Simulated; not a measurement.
WS₂: W interstitial

These are results of an electronic-structure code, DFT PBE+D3(BJ), scalar-relativistic, plane waves, PAW, not measurements. Run with 420 eV cutoff, 3×3×2 k-mesh, shifted by half a step, Gaussian smearing of 0.01 eV, collinear spin in charge +1, +3 alone.

Host crystal, relaxed:

```yaml
crystal:
  lattice:
    - [3.15409, 0.00000, 0.00000]
    - [-1.57704, 2.73152, 0.00000]
    - [0.00000, 0.00000, 12.14483]
  atoms:
    - { symbol: W, position: [0.33333, 0.66667, 0.75000] }
    - { symbol: W, position: [0.66667, 0.33333, 0.25000] }
    - { symbol: S, position: [0.33333, 0.66667, 0.12034] }
    - { symbol: S, position: [0.66667, 0.33333, 0.62034] }
    - { symbol: S, position: [0.33333, 0.66667, 0.37966] }
    - { symbol: S, position: [0.66667, 0.33333, 0.87966] }
```

Supercell of 24 atoms, rows in host cell vectors: -2 -2 0; 2 0 0; 0 0 1. Atoms relax at the host's cell from a start displaced at random by 0.06 Å near the defect, so other minima may exist. The cell is small, so energies carry finite-size errors of tenths of an eV. The host's Kohn–Sham gap is 0.88 eV. Atoms are taken from and returned to the elements' standard states. Charged cells are corrected for image charges with the computed static dielectric tensor (mean 11.7) and aligned with the host's potential at far atoms (alignment terms reach 1.60 eV; the program doubts the alignment in some charges, where it is up to 1.60 eV). No band-filling term is added, and the Fermi level counts from the host's valence band top.

Spin-orbit coupling is left out, which matters for the bands and energies of heavy elements.

Defect: W interstitial at (0.000, 0.000, 0.000) of the host cell.

(1) What is the formation energy of the neutral defect?

(2) Does the neutral defect carry a moment, and how do its surroundings relax?

(3) Charges +3, +2, +1, 0 were computed. Which is stable where in the gap?

Answers

(1) 6.09 eV.

(2) The neutral run had no spin polarisation, so a moment wasn't tested. The nearest neighbours before are 6 S at 2.33 Å; after relaxation the atoms near the site are 6 S at 2.38 Å; the largest move is 0.22 Å.

(3) Among the charges computed the stable one is +3 at the valence band top, changing to 0 at 0.83 eV. In charge +2, +1 the cell has partly filled bands: a level of the defect may be part filled, the carrier may sit in the host's bands, or levels may cross between the k points, so transitions that involve it are doubtful. Without the alignment that the program doubts, the level (+2/+1) would lie at 1.04 eV, outside the gap, so these runs don't decide whether the defect changes charge there. Without the alignment that the program doubts, the level (+1/0) would lie at 1.67 eV, outside the gap, so these runs don't decide whether the defect changes charge there. Other sites of the defect weren't tried. Levels between neighbouring charges: (+3/+2) 1.24 eV, (+2/+1) 0.52 eV, (+1/0) 0.72 eV.

Wall-clock times, where recorded: PBE+D3(BJ) single point (24 atoms), 1.3 s on 4 threads of AMD EPYC 9R45 (Zen 5); PBE+D3(BJ) relaxation (4 runs, 25 atoms), 4.7 to 10 min each on 4 threads of Arm Neoverse V1. Launch command: `dft run input.yaml --threads 4 --pin off --max-ram 10240MiB --backend cpu --events-out ev --progress --plain --runs-dir out`. This isn't a like-for-like benchmark. The machines were shared with other jobs. The program was a development build.
